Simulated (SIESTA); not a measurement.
InSe under changes of volume

One of the cells (29.131 Å³/atom); the others are scaled copies at fixed shape and fractional positions:

```
In Se
1.0
     5.86498   -2.06826    0.00000
     5.86498    2.06826    0.00000
    -1.73465    0.00000    4.80295
In Se
2 2
Direct
  0.88820 0.88820 0.04684
  0.11180 0.11180 0.95316
  0.66093 0.66093 0.66896
  0.33907 0.33907 0.33104
```

The cell comes from a database or a generator and needn't be the stable form of this composition.

| Property | Result |
| --- | --- |
| Program | SIESTA 5.4.2 |
| Functional | PBEsol |
| Potentials or basis | PseudoDojo 0.4 standard (PBEsol files) |
| Basis | DZP (energy shift 0.003 Ry; two zetas on semicore shells) |
| Grid cutoff | 500 Ry |
| Energy shift | 0.003 Ry |
| k mesh | 7 × 7 × 6 |
| Occupations | fermi-dirac, width 0.05 eV |
| Spin | no spin polarisation |

```tsv
volume (Å³/atom)	energy over the lowest point (meV/atom)	pressure (GPa)	gap on the mesh (eV)	largest force (eV/Å)
26.846	14.69	3.4	1.26	0.890
27.417	5.02	2.0	1.22	0.692
27.988	0.00	0.8	1.19	0.508
29.131	1.82	-1.2	1.11	0.187
29.702	7.77	-2.1	1.06	0.098
30.273	?	?	?	?
```

What does the run at 30.273 Å³/atom give?

Energy over the lowest point 16.61 meV/atom; pressure -2.8 GPa; gap on the mesh 1.01 eV; largest force 0.099 eV/Å.

Worked out: A Birch-Murnaghan fit of order 3 (a polynomial in V^(-2/3)) to the other rows has its minimum at 28.41 Å³/atom with B0 = V·E''(V) = 52 GPa and B' = 5.1 at fixed shape and positions, which overstates the stiffness. It gives 16.56 meV/atom at 30.273 Å³/atom, against the run's 16.61, and -dE/dV = -2.8 GPa, against -2.8. A straight line through the other rows of the gap, of slope -1.94 eV per unit of ln V, extrapolates to 1.03 eV, against the run's 1.01.

Energies are extrapolated to zero smearing.

Caveats: spin-orbit coupling is left out, which moves the levels of the heavy elements; an odd mesh through Γ misses points on the zone boundary, where band edges often lie; the basis of atomic orbitals isn't converged, which shifts pressures, moduli and gaps.

Timing: 6 timed runs behind this (PBEsol single point; inputs of 4 atoms) took 1.7 to 2 min of wall time each (median 1.8 min), on one thread of Intel Xeon 6975P-C (Granite Rapids). Launch command of the longest: `siesta < InSe.fdf > InSe.out 2>&1`. The hosts were shared with other jobs.
